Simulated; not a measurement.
Ag$_{3}$Sn (Pmmn): electronic heat capacity and spin susceptibility from the density of states

Level of theory: DFT PBE, scalar-relativistic, plane waves, PAW.

Plane waves to 420 eV, a k mesh through Γ of 8×6×8 on the computed 8-atom cell and Gaussian smearing (0.10 eV); no spin polarisation.

Relaxed cell: Pmmn, a = 4.888 Å, b = 6.042 Å, c = 5.261 Å, α = 90.00°, β = 90.00°, γ = 90.00°, 8 atoms in the primitive cell. Whether it is the stable form of this composition wasn't checked.

The density of states at the Fermi level is 2.355 states/eV in the cell of 8 atoms (2 formula units; both spins, tetrahedra on a 12×9×12 mesh).

Question: What Sommerfeld coefficient and Pauli susceptibility does this give?

Answer: Per formula unit N(E_F) = 1.177 states/eV. γ = (π²/3) k_B² N(E_F) N_A = 2.357 mJ/(mol K²) per state/eV, so γ = 2.8 mJ/(mol K²), a mole of formula units. χ_P = μ_B² N(E_F) N_A = 3.23×10⁻⁵ emu/mol per state/eV gives 3.8×10⁻⁵ emu/mol. This is the bare band result: a measured γ of the same phase is as a rule larger by a factor 1 + λ from phonons and spin fluctuations, the spin part of χ is larger by the Stoner factor, and a measured χ also holds orbital and core terms. N(E_F) at one energy is sensitive to the mesh where the density of states has sharp peaks.

Cost: 1 run of about 2 core-minutes, on AMD EPYC 9R45 (Zen 5) (shared hosts).